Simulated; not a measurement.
## Nb: the effect of functional

The system is Nb.

```
CELL_PARAMETERS angstrom
0.00000 2.14283 2.14283
2.14283 0.00000 2.14283
2.14283 2.14283 0.00000
ATOMIC_POSITIONS crystal
Nb 0.00000 0.00000 0.00000
```

This isn't the form of Nb at room conditions, which is bcc.

The cell isn't the ideal one: volume scaled by 1.04.

Alike in all runs:

| Property | Result |
| --- | --- |
| Program | unnamed code |
| Task | single point |
| Potentials or basis | all-electron LAPW, scalar-relativistic |
| Basis error allowed | 0.001 eV/atom |
| k mesh | 11 × 11 × 11 |
| Occupations | fermi-dirac, width 0.05 eV |
| Spin | no spin polarisation |

```tsv
functional	cutoff	pressure (GPa)
LDA	194 eV (chosen from the basis error)	-16.1
PBEsol	195 eV (chosen from the basis error)	-12.7
r2SCAN	195 eV (chosen from the basis error)	?
```

Problem. What does the run with functional r2SCAN give?

Solution. Pressure -8.1 GPa.

Wall-clock times: LDA single point, 3.9 s; PBEsol single point, 4 s; r2SCAN single point, 5.2 s. They ran on one thread of Arm Neoverse V1. Each time covers all that its run computed. The hosts were shared with other jobs. The program was a development build.
